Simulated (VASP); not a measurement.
Crystal: BiBrO.

```
CELL_PARAMETERS angstrom
3.92927 0.00000 0.00000
0.00000 3.92927 0.00000
0.00000 0.00000 8.12918
ATOMIC_POSITIONS crystal
Bi 0.00000 0.50000 0.15300
Bi 0.50000 0.00000 0.84700
O 0.00000 0.00000 0.00000
O 0.50000 0.50000 0.00000
Br 0.00000 0.50000 0.65000
Br 0.50000 0.00000 0.35000
```

```yaml
Program: VASP 6.6.1
Task: relaxation of cell and atoms
Functional: PBE
Potentials_or_basis: VASP PAW PBE potentials, release 64 (Bi_d, O, Br)
Cutoff: 600 eV
k_mesh: 7 × 7 × 3
Occupations: fermi-dirac, width 0.1 eV
Spin: no spin polarisation
```

At the start: pressure 2.8 GPa; volume 20.92 Å³/atom.

Where does the relaxation end?

Over 21 steps the energy falls by 17.6 meV/atom and the volume is 23.44 Å³/atom (+12.1 %); space group P4/nmm (No. 129, to 0.05 Å).

Step by step:
| step | energy change (eV) | largest force (eV/Å) | pressure (GPa) | volume (Å³) |
| --- | --- | --- | --- | --- |
| 1 | 0.0000 | 0.4889 | 2.81 | 125.51 |
| 2 | -0.0143 | 0.5007 | -2.02 | 132.28 |
| 3 | -0.0386 | 0.2292 | -0.02 | 129.20 |
| 4 | -0.0439 | 0.2006 | 0.00 | 129.45 |
| 5 | -0.0570 | 0.1174 | 0.08 | 130.17 |
| 6 | -0.0717 | 0.1649 | 0.31 | 131.63 |
| 7 | -0.0604 | 0.3223 | 0.95 | 134.53 |
| 8 | -0.0733 | 0.1903 | 0.51 | 132.52 |
| 9 | -0.0789 | 0.1783 | 0.27 | 133.54 |
| 10 | -0.0895 | 0.1404 | -0.38 | 136.60 |
| 11 | -0.0854 | 0.0928 | -1.45 | 142.81 |
| 12 | -0.0919 | 0.0958 | -0.77 | 138.86 |
| 13 | -0.0973 | 0.0143 | -0.47 | 139.18 |
| 14 | -0.1013 | 0.1629 | 0.03 | 139.68 |
| 15 | -0.1013 | 0.1873 | 0.11 | 139.76 |
| 16 | -0.1035 | 0.1256 | 0.07 | 140.07 |
| 17 | -0.1052 | 0.0383 | 0.00 | 140.66 |
| 18 | -0.1052 | 0.0382 | 0.01 | 140.64 |
| 19 | -0.1053 | 0.0330 | 0.00 | 140.67 |
| 20 | -0.1055 | 0.0325 | -0.04 | 140.75 |
| 21 | -0.1056 | 0.0074 | 0.05 | 140.65 |

Final structure:
```cif
data_structure
_symmetry_space_group_name_H-M 'P 1'
_symmetry_Int_Tables_number 1
_cell_length_a 3.9500
_cell_length_b 3.9500
_cell_length_c 9.0144
_cell_angle_alpha 90.000
_cell_angle_beta 90.000
_cell_angle_gamma 90.000
_cell_volume 140.65
loop_
_atom_site_label
_atom_site_type_symbol
_atom_site_fract_x
_atom_site_fract_y
_atom_site_fract_z
_atom_site_occupancy
Bi1 Bi 0.00000 0.50000 0.14073 1
Bi2 Bi 0.50000 0.00000 0.85927 1
O1 O 0.00000 0.00000 0.00000 1
O2 O 0.50000 0.50000 0.00000 1
Br1 Br 0.00000 0.50000 0.68101 1
Br2 Br 0.50000 0.00000 0.31899 1
```

Caveat: this functional lacks dispersion, which binds the layers, so the pressure and a relaxed spacing across them are unreliable.

The PBE cell relaxation behind this (6 atoms in its input) took 23 min on one MPI rank of Intel Xeon Platinum 8259CL (Skylake/Cascade Lake). The command was `mpirun -np 1 vasp_std > vasp.out`. The host was shared with other jobs, which can slow a run.
